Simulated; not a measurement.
LuPO4 (I4_1/amd) from a database of computed structures at its r2SCAN geometry, run in a PAW code at 2 levels of theory. Calculated for a static, non-magnetic cell.

The PBE+SOC input:
```yaml
crystal:
  lattice:
    - [-3.3980334908, 3.3980334908, 2.9771807334]
    - [3.3980334908, -3.3980334908, 2.9771807334]
    - [3.3980334908, 3.3980334908, -2.9771807334]
  atoms:
    - { symbol: Lu, position: [0.0, 0.0, 0.0] }
    - { symbol: Lu, position: [0.75, 0.25, 0.5] }
    - { symbol: P, position: [0.25, 0.75, 0.5] }
    - { symbol: P, position: [0.5, 0.5, 0.0] }
    - { symbol: O, position: [0.5145699958, 0.3379400624, 0.1766299333] }
    - { symbol: O, position: [0.0879400624, 0.4113101291, 0.3233700667] }
    - { symbol: O, position: [0.0879400624, 0.7645699958, 0.6766299333] }
    - { symbol: O, position: [0.1613101291, 0.3379400624, 0.8233700667] }
    - { symbol: O, position: [0.6620599376, 0.8386898709, 0.1766299333] }
    - { symbol: O, position: [0.2354300042, 0.9120599376, 0.3233700667] }
    - { symbol: O, position: [0.5886898709, 0.9120599376, 0.6766299333] }
    - { symbol: O, position: [0.6620599376, 0.4854300042, 0.8233700667] }
kpoints:
  mp_grid: { grid: [6, 6, 6] }
  band_path:
    path:
      - [0.0, 0.0, 0.0]
      - [0.0, 0.0, 0.5]
      - [-0.5, 0.5, 0.5]
      - [0.4419088922, 0.4419088922, -0.4419088922]
      - [-0.4419088922, 0.5580911078, 0.4419088922]
      - [0.25, 0.25, 0.25]
      - [0.0, 0.5, 0.0]
      - [-0.005208, 0.0, 0.0]
    npoints: 1
hamiltonian:
  xc: pbe
scf:
  occupations: { method: fixed }
  n_extra_bands: 14
magnetization:
  noncollinear: true
  spin_orbit: true
output:
  forces: true
  stress: true
  eigenvalues: true
```

Main results, then, where recorded, the levels near the gap in eV from the Fermi energy (columns number the bands from 0), one row a point of the path (Γ, X, M, Z, Z₀, P, N, N–Γ (0.99)):
```
Crystal: 12 atoms, lattice volume = 137.506 Å³
Symmetry: 16 space group operations + 16 with time reversal
Magnetic group: BNS 141.552 (UNI 1212)
```
```
Basis set: ecut = 420 eV, 2725 PW (Γ)
Bands: 122, of which v1, the nominal top of the filled ones, is band 108 counted from 1 (107 counted from 0)
k-points: 30 of 216
Free energy (F): -35565.666850 eV
Fermi energy:    8.529877 eV
--- Forces (eV/Å), atoms counted from 1 ---
  atom   1  Lu      0.00000      0.00000      0.00000
  atom   2  Lu      0.00000      0.00000      0.00000
  atom   3  P       0.00000      0.00000      0.00000
  atom   4  P       0.00000      0.00000      0.00000
  atom   5  O       0.00000      0.39463    -0.29410
  atom   6  O     -0.39463      0.00000    -0.29410
  atom   7  O       0.39463      0.00000    -0.29410
  atom   8  O       0.00000    -0.39463    -0.29410
  atom   9  O       0.39463      0.00000      0.29410
  atom  10  O       0.00000    -0.39463      0.29410
  atom  11  O       0.00000      0.39463      0.29410
  atom  12  O     -0.39463      0.00000      0.29410
--- Stress (GPa, compression-positive) ---
        5.859707       0.000000       0.000000
        0.000000       5.859707       0.000000
        0.000000       0.000000       6.611532
  P = ⅓ Tr σ = 6.1103 GPa (61.103 kbar)
```

With PBE+SOC the gap is 6.14 eV and direct, at Γ.

r2SCAN. Against the first input these blocks differ (the band path and keys that only write files left aside):
```yaml
hamiltonian:
  xc: r2scan
scf:
  occupations: { method: fixed }
  n_extra_bands: 7
```
(magnetization left out)

```
Basis set: ecut = 500 eV, 3531 PW (Γ)
Bands: 61, of which v1, the nominal top of the filled ones, is band 54 counted from 1 (53 counted from 0)
k-points: 30 of 216
Free energy (F): -35572.773604 eV
Fermi energy:    8.076765 eV
--- Forces (eV/Å), atoms counted from 1 ---
  atom   1  Lu      0.00000      0.00000      0.00000
  atom   2  Lu      0.00000      0.00000      0.00000
  atom   3  P       0.00000      0.00000      0.00000
  atom   4  P       0.00000      0.00000      0.00000
  atom   5  O       0.00000      0.00022      0.00037
  atom   6  O     -0.00022      0.00000      0.00037
  atom   7  O       0.00022      0.00000      0.00037
  atom   8  O       0.00000    -0.00022      0.00037
  atom   9  O       0.00022      0.00000    -0.00037
  atom  10  O       0.00000    -0.00022    -0.00037
  atom  11  O       0.00000      0.00022    -0.00037
  atom  12  O     -0.00022      0.00000    -0.00037
--- Stress (GPa, compression-positive) ---
        0.020269       0.000000       0.000000
        0.000000       0.020269       0.000000
        0.000000       0.000000       0.023677
  P = ⅓ Tr σ = 0.0214 GPa (0.214 kbar)
```
```tsv
band_49	band_50	band_51	band_52	band_53	band_54	band_55	band_56
-0.667	-0.423	-0.377	-0.377	0.000	6.872	7.484	8.405
-0.551	-0.529	-0.529	-0.334	-0.334	7.224	7.224	8.408
-0.999	-0.791	-0.791	-0.486	-0.486	8.115	8.115	8.522
-0.904	-0.904	-0.784	-0.379	-0.379	8.095	8.135	8.408
-0.904	-0.904	-0.784	-0.379	-0.379	8.095	8.135	8.408
-0.779	-0.734	-0.734	-0.423	-0.423	7.321	7.321	8.566
-0.847	-0.734	-0.577	-0.190	-0.099	7.565	7.776	8.300
-0.667	-0.423	-0.376	-0.376	0.000	6.872	7.484	8.405
```

With r2SCAN the gap is 6.87 eV and direct, at Γ. The mean stress is close to zero (0.02 GPa).

Totals of different functionals, or with and without spin-orbit coupling, can't be compared.

Only the levels marked +SOC include spin-orbit coupling.

Run times: 5 timed runs behind this (inputs of 12 atoms) took 3.6 to 13 s of wall time each (median 7.3 s), on one NVIDIA H100 GPU, with 2 threads of AMD EPYC 7R13 (Zen 3). For example: r2SCAN single point, 3.6 s; PBE band structure, 5.2 s; r2SCAN relaxation, 7.3 s; PBE relaxation, 8.2 s. The times give a sense of scale, and aren't a controlled comparison. The hosts were shared, and the program was a development build.
